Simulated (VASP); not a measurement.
Li2S, 3 atoms in the cell. It takes space group I4/mmm (No. 139, tetragonal). The conventional cell has a = 4.359 Å, b = 4.359 Å, c = 5.480 Å, α = 90.00°, β = 90.00°, γ = 90.00°. Around Li (site symmetry -4m2) lie 4 S at 2.57 Å and 2 Li at 2.74 Å. S (site symmetry 4/mmm) is surrounded by 8 Li at 2.57 Å.  The cell isn't the ideal one: strain +0.080 along x and y, -0.040 along z, atoms carried along.

| Quantity | Value |
| --- | --- |
| Program | VASP 6.6.1 |
| Task | single point |
| Functional | PBEsol |
| Potentials or basis | VASP PAW PBE potentials, release 64 (Li_sv, S) |
| Cutoff | 520 eV |
| k mesh | 8 × 8 × 8 |
| Occupations | gaussian, width 0.05 eV |
| Spin | no spin polarisation |
| Dipole correction | no |
| Further INCAR settings | ALGO = Fast; EDIFF = 1e-07; NBANDS = 13 |

Potentials or basis: VASP PAW PBE potentials, release 64 (Li_sv, S).

The run is started by

```bash
$ cat potpaw_PBE.64/Li_sv/POTCAR potpaw_PBE.64/S/POTCAR > POTCAR
$ mpirun -np 1 vasp_std > vasp.out
```

Hardware: 1 thread of Intel(R) Xeon(R) Platinum 8559C (Emerald Rapids) (shared host).

How long does it take, and how much memory?

It took 33 s on 1 thread of Intel(R) Xeon(R) Platinum 8559C (Emerald Rapids), on a shared host, peak memory 0.18 GiB. Counts: scf iterations 22, k points 59.
